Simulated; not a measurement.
Density of states of a Ge₄Se₇ cell (a crystal with Se atoms taken out, relaxed), per eV and atom, broadened by Gaussian smearing of width 0.1 eV and averaged over bins of 0.2 eV, from 8 eV under the Fermi level at most up to where the solved bands end.

All numbers below come from an electronic-structure code, DFT PBE, scalar-relativistic, plane waves, PAW.

Plane waves to 420 eV, a k mesh through Γ of 3×3×3 on the computed 22-atom cell and Gaussian smearing (0.02 eV); no spin polarisation.

```yaml
crystal:
  lattice:
    - [6.23197, -5.77182, 0.12583]
    - [-6.28295, -5.82280, 0.18575]
    - [0.04765, 0.24782, -9.13862]
  atoms:
    - { symbol: Ge, position: [0.97859, 0.46817, 0.98695] }
    - { symbol: Ge, position: [0.47851, 0.46815, 0.48696] }
    - { symbol: Ge, position: [0.49775, 0.00131, 0.00082] }
    - { symbol: Ge, position: [0.99767, 0.00133, 0.50093] }
    - { symbol: Ge, position: [0.29470, 0.28128, 0.29279] }
    - { symbol: Ge, position: [0.79473, 0.28141, 0.79275] }
    - { symbol: Ge, position: [0.73010, 0.74180, 0.23352] }
    - { symbol: Ge, position: [0.23005, 0.74171, 0.73348] }
    - { symbol: Se, position: [0.24824, 0.01982, 0.38243] }
    - { symbol: Se, position: [0.74840, 0.01996, 0.88247] }
    - { symbol: Se, position: [0.72857, 0.50894, 0.36905] }
    - { symbol: Se, position: [0.22864, 0.50890, 0.86911] }
    - { symbol: Se, position: [0.02268, 0.24428, 0.64346] }
    - { symbol: Se, position: [0.52275, 0.24410, 0.14356] }
    - { symbol: Se, position: [0.45502, 0.73159, 0.58156] }
    - { symbol: Se, position: [0.95515, 0.73159, 0.08167] }
    - { symbol: Se, position: [0.25621, 0.99278, 0.86048] }
    - { symbol: Se, position: [0.75612, 0.99285, 0.36057] }
    - { symbol: Se, position: [0.03618, 0.27609, 0.16547] }
    - { symbol: Se, position: [0.53608, 0.27620, 0.66561] }
    - { symbol: Se, position: [0.48130, 0.74869, 0.10698] }
    - { symbol: Se, position: [0.98117, 0.74878, 0.60716] }
```

```
E − E_F (eV) total Se 4p Ge 4p Ge 4s Se 4s
       -7.95  0.193  0.059  0.012  0.089  0.030
       -7.75  0.211  0.061  0.016  0.095  0.038
       -7.55  0.292  0.087  0.021  0.127  0.055
       -7.35  0.305  0.092  0.024  0.132  0.055
       -7.15  0.186  0.055  0.014  0.077  0.039
       -6.95  0.164  0.052  0.011  0.067  0.033
       -6.75  0.307  0.096  0.022  0.128  0.057
       -6.55  0.163  0.051  0.011  0.066  0.034
       -6.35  0.147  0.046  0.011  0.059  0.029
       -6.15  0.029  0.009  0.002  0.012  0.006
       -5.95  0.000  0.000  0.000  0.000  0.000
       -5.75  0.000  0.000  0.000  0.000  0.000
       -5.55  0.000  0.000  0.000  0.000  0.000
       -5.35  0.000  0.000  0.000  0.000  0.000
       -5.15  0.000  0.000  0.000  0.000  0.000
       -4.95  0.022  0.013  0.009  0.000  0.000
       -4.75  0.224  0.131  0.084  0.002  0.005
       -4.55  0.696  0.408  0.256  0.008  0.016
       -4.35  0.650  0.385  0.237  0.007  0.014
       -4.15  0.766  0.461  0.266  0.009  0.021
       -3.95  0.588  0.366  0.192  0.009  0.015
       -3.75  0.407  0.256  0.126  0.009  0.013
       -3.55  0.607  0.390  0.177  0.012  0.021
       -3.35  0.788  0.520  0.217  0.013  0.029
       -3.15  0.728  0.484  0.199  0.010  0.027
       -2.95  0.737  0.508  0.185  0.008  0.027
       -2.75  0.764  0.563  0.160  0.009  0.023
       -2.55  1.009  0.752  0.204  0.011  0.031
       -2.35  0.983  0.738  0.194  0.009  0.031
       -2.15  0.745  0.560  0.146  0.006  0.024
       -1.95  0.347  0.266  0.063  0.003  0.011
       -1.75  0.534  0.455  0.055  0.006  0.013
       -1.55  0.752  0.658  0.062  0.009  0.014
       -1.35  0.855  0.766  0.056  0.011  0.012
       -1.15  0.958  0.869  0.053  0.012  0.012
       -0.95  1.091  1.010  0.043  0.013  0.010
       -0.75  0.944  0.879  0.036  0.009  0.008
       -0.55  0.883  0.813  0.039  0.009  0.008
       -0.35  0.275  0.254  0.011  0.002  0.003
       -0.15  0.009  0.009  0.000  0.000  0.000
        0.05  0.000  0.000  0.000  0.000  0.000
        0.25  0.025  0.015  0.003  0.006  0.000
        0.45  0.158  0.091  0.020  0.042  0.002
        0.65  0.238  0.138  0.029  0.064  0.003
        0.85  0.175  0.100  0.018  0.050  0.003
        1.05  0.249  0.144  0.024  0.072  0.004
        1.25  0.112  0.065  0.010  0.032  0.002
        1.45  0.405  0.237  0.036  0.107  0.010
        1.65  0.753  0.447  0.061  0.198  0.018
        1.85  0.513  0.307  0.045  0.129  0.012
        2.05  0.146  0.075  0.029  0.030  0.005
        2.25  0.284  0.098  0.121  0.031  0.014
        2.45  0.496  0.165  0.224  0.043  0.025
```

The columns after the total are the largest Löwdin projections on the valence shells of the potentials, so they needn't add up, and the weight of a shell that a potential lacks goes to other orbitals. The cell has a gap on the mesh of 0.67 eV.

An odd mesh misses points on the zone edge, so a gap read on it can be too wide.

Cost: 2 runs of about 33 core-minutes in all (earlier runs that led there not counted), on Arm Neoverse V1 (shared hosts).